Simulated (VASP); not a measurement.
# SnS: relaxation of cell and atoms with PBE+D3(BJ)

Crystal: SnS.

```
Sn S
1.0
     0.00000    2.88595    2.88595
     2.88595    0.00000    2.88595
     2.88595    2.88595    0.00000
Sn S
1 1
Direct
  0.50000 0.50000 0.50000
  0.00000 0.00000 0.00000
```

Measurements of this composition are mostly on another form, of space group No. 62.

* Program: VASP 6.6.1
* Task: relaxation of cell and atoms
* Functional: PBE
* Dispersion: D3(BJ)
* Potentials or basis: VASP PAW PBE potentials, release 64 (Sn_d, S)
* Cutoff: 600 eV
* k mesh: 10 × 10 × 10
* Occupations: gaussian, width 0.03 eV
* Spin: no spin polarisation
* Further INCAR settings: ALGO = Normal; EDIFF = 1e-07; IBRION = 2; EDIFFG = -0.005; NSW = 90; ISIF = 3

```yaml
Pressure_after_relaxing: 0.0 GPa
Band_gap_on_the_k_mesh: 0.48 eV, indirect (least direct gap 0.59 eV)
Dispersion_energy_per_atom: -0.341 eV
```

Final structure:
```cif
data_structure
_symmetry_space_group_name_H-M 'P 1'
_symmetry_Int_Tables_number 1
_cell_length_a 4.0814
_cell_length_b 4.0814
_cell_length_c 4.0814
_cell_angle_alpha 60.000
_cell_angle_beta 60.000
_cell_angle_gamma 60.000
_cell_volume 48.07
loop_
_atom_site_label
_atom_site_type_symbol
_atom_site_fract_x
_atom_site_fract_y
_atom_site_fract_z
_atom_site_occupancy
Sn1 Sn 0.50000 0.50000 0.50000 1
S1 S 0.00000 0.00000 0.00000 1
```

Levels at points of the mesh, in eV from the valence-band top:
```csv
k point,band 6,band 7,band 8,band 9,band 10,band 11,band 12,band 13,band 14
"(0.00, 0.00, 0.00)",-14.13,-4.77,-2.65,-2.65,-2.65,4.89,4.89,4.89,5.94
"(0.50, 0.00, 0.00)",-12.98,-8.35,-2.43,-2.43,0.00,0.71,1.44,1.44,8.37
"(0.50, 0.50, 0.00)",-12.63,-5.97,-5.85,-4.06,-4.06,2.97,5.54,5.54,5.61
```

Run time: 37 s on 1 thread of Intel(R) Xeon(R) Platinum 8488C (Sapphire Rapids), on a shared host, peak memory 0.22 GiB.

Caveat: the relaxation stopped at its first step, so nothing moved; spin-orbit coupling is left out, which moves the levels of the heavy elements. A k mesh can miss the band edges.
